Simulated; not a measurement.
## HgF2 with Al replacing Hg: what each run costs

HgF2 with Al replacing Hg, cell charge +1. Cell: 24 atoms, space group Fm-3m, a = 7.835 Å, b = 7.835 Å, c = 7.835 Å, α = 60.00°, β = 60.00°, γ = 60.00°.

All runs are DFT with the program on 1 thread of Intel Xeon Platinum 8375C CPU @ 2.90GHz (Ice Lake) (x86_64; 16 cores open to the job, memory cap 3.0 GiB, no GPU), a shared host.

Question: Rank the runs by wall time, shortest first.
A. relaxation of the ions, PBE, 420 eV, 3×3×3 k-points, smearing 0.01 eV
B. single point, PBE, 420 eV, 3×3×3 k-points, smearing 0.01 eV
C. single point at relaxed positions, r2SCAN, 500 eV, 3×3×3 k-points, smearing 0.01 eV

Answer: B (27 s, 0.78 GiB), C (47 s, 1.6 GiB), A (69 s, 0.79 GiB).
